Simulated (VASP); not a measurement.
Runs of VASP 6.6.1 on Li2Se. It takes space group Fm-3m (No. 225, cubic). The conventional cell has a = 6.005 Å, b = 6.005 Å, c = 6.005 Å, α = 90.00°, β = 90.00°, γ = 90.00°. Around Se (site symmetry m-3m) lie 8 Li at 2.60 Å. Li (site symmetry -43m) is surrounded by 4 Se at 2.60 Å. 

| task | level | cell | cutoff (eV) | smearing | gap on the mesh (eV) | pressure (GPa) |
| --- | --- | --- | --- | --- | --- | --- |
| single point | PBE | as given | 520 | gaussian 0.011 eV | (a) | - |
| band structure | AM05 | as given | 520 | fermi-dirac 0.05 eV | 2.95 | - |
| relaxation of cell and atoms | AM05 | relaxed | 600 | fermi-dirac 0.05 eV | 2.93 | 0.0 |
| relaxation of cell and atoms | PW91 | relaxed | 600 | fermi-dirac 0.05 eV | 2.98 | 0.1 |

Alike in all rows: potentials or basis VASP PAW PBE potentials, release 64 (Se, Li_sv); no spin polarisation; k mesh 8 × 8 × 8.

Task: Fill in the values left out.

Result: (a) 2.97.

Caveats: the cutoff is under 1.25 times the usual one of these potentials, so pressure, stress and relaxed cells hold a basis-set (Pulay) error; the PAW data sets were made with another functional, which shifts forces and pressure a little (some runs); the relaxation stopped at its first step, so nothing moved (some runs).

A k mesh can miss the band edges, and the runs leave out spin-orbit coupling on Se.

Wall times with 3 atoms in the input: PBE single point, 8 s; PW91 cell relaxation, 10 s; AM05 cell relaxation, 22 s; AM05 band structure, 30 s. They ran on one MPI rank of Intel Xeon 6975P-C (Granite Rapids). Launch command: `mpirun -np 1 vasp_std > vasp.out`. This isn't a like-for-like benchmark. The hosts were shared, so the times are rough.
